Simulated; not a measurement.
Collinear states of VPbO3

Computed with an electronic-structure code, DFT r2SCAN, scalar-relativistic, plane waves, PAW.

```yaml
crystal:
  lattice:
    - [3.93257, 0.00000, 0.00000]
    - [0.00000, 3.93257, 0.00000]
    - [0.00000, 0.00000, 3.93257]
  atoms:
    - { symbol: V, position: [0.50000, 0.50000, 0.50000] }
    - { symbol: Pb, position: [0.00000, 0.00000, 0.00000] }
    - { symbol: O, position: [0.00000, 0.50000, 0.50000] }
    - { symbol: O, position: [0.50000, 0.50000, 0.00000] }
    - { symbol: O, position: [0.50000, 0.00000, 0.50000] }
```

```
plane-wave cutoff                               : 500 eV
Γ-centred k-mesh                                : 10×10×10
occupation rule                                 : Gaussian smearing, 0.1 eV
list of starting moments (μB, in atom order)    : 2 0 0 0 0
check for lower electronic states after the SCF : off
```

All runs keep this geometry, which isn't relaxed for the lowest state (largest force there 0.000 eV/Å, pressure -8.1 GPa) and needn't be a stable compound; relaxing each order would shift the differences by some 7 meV/atom, going by the pressures and a bulk modulus of about 150 GPa. A propagation vector, in units of the reciprocal vectors, doubles the cell, which takes an equally dense mesh. No Hubbard U is used, and semilocal functionals often make open-shell oxides metallic. r2SCAN tends to overstate moments in metals, so a weak moment here may be absent in the real material. Site moments are spin moments in atom-centred spheres that scale with the neighbour distance. The states are those that the runs reached from these starts; a lower one can exist.

Starts tried: no spin; ferromagnetic; antiferromagnetic, doubled cell, propagation vector (0, 0, 1/2). Which state comes out lowest, and what are the moments?

The lowest state is ferromagnetic, reached from the start “ferromagnetic”, with site moments (μB) V +0.90.

```csv
start,ends,energy above lowest (meV/atom),site moments (μB),gap on mesh (eV),P (GPa)
no spin,non-magnetic,28.0,none over 0.05,metal,-9.7
ferromagnetic,ferromagnetic,0.00,V +0.90,metal,-8.1
"antiferromagnetic, doubled cell, propagation vector (0, 0, 1/2)",antiferromagnetic,6.18,"V +0.79, O -0.06 (×2), V -0.79, O +0.06 (×2)",metal,-8.5
```

Symmetry holds off the tilts and polar distortions that many cubic perovskites undergo.

Cost: 3 runs of about 2.6 core-minutes in all, on AMD EPYC 7B13 (Zen 3) (shared hosts).